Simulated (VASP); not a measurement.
The system is BaO2.

```xyz
3
Lattice="-1.9008 1.9008 3.3893 1.9008 -1.9008 3.3893 1.9008 1.9008 -3.3893" Properties=species:S:1:pos:R:3 pbc="T T T"
Ba    0.0000    0.0000    0.0000
O     0.0000    0.0000    4.1302
O     0.0000    0.0000    2.6484
```

- Program: VASP 6.6.1
- Task: relaxation of cell and atoms
- Functional: vdW-DF-cx
- Potentials or basis: VASP PAW PBE potentials, release 64 (Ba_sv, O)
- Cutoff: 600 eV
- k mesh: 10 × 10 × 10
- Occupations: fermi-dirac, width 0.05 eV
- Spin: no spin polarisation

At the start: pressure 1.7 GPa; volume 16.33 Å³/atom.

Q: Where does the relaxation end?

A: Over 9 steps the energy falls by 2.2 meV/atom and the volume is 16.59 Å³/atom (+1.6 %); space group I4/mmm (No. 139, to 0.05 Å).

The path:
```
step  energy change (eV)  largest force (eV/Å)  pressure (GPa)  volume (Å³)
   1              0.0000                0.3169            1.66        48.98
   2              0.0089                0.7764           -1.52        50.19
   3             -0.0052                0.1295            0.40        49.43
   4             -0.0064                0.0358           -0.04        49.78
   5             -0.0064                0.0153           -0.14        49.86
   6             -0.0066                0.0097           -0.01        49.80
   7             -0.0066                0.0199            0.05        49.78
   8             -0.0066                0.0364           -0.04        49.79
   9             -0.0066                0.0022            0.02        49.78
```

Final structure:
```
CELL_PARAMETERS angstrom
-1.90440 1.90440 3.43168
1.90440 -1.90440 3.43168
1.90440 1.90440 -3.43168
ATOMIC_POSITIONS crystal
Ba 0.00000 0.00000 0.00000
O 0.60922 0.60922 0.00000
O 0.39078 0.39078 0.00000
```

Caveat: the PAW data sets were made with another functional, which shifts forces and pressure a little.

Cost: the vdW-DF-cx cell relaxation behind this (3 atoms in its input) took 8.4 min (wall time) on one MPI rank of Intel Xeon 6975P-C (Granite Rapids). Launch command: `mpirun -np 1 vasp_std > vasp.out`. The host was shared with other jobs, which can slow a run.
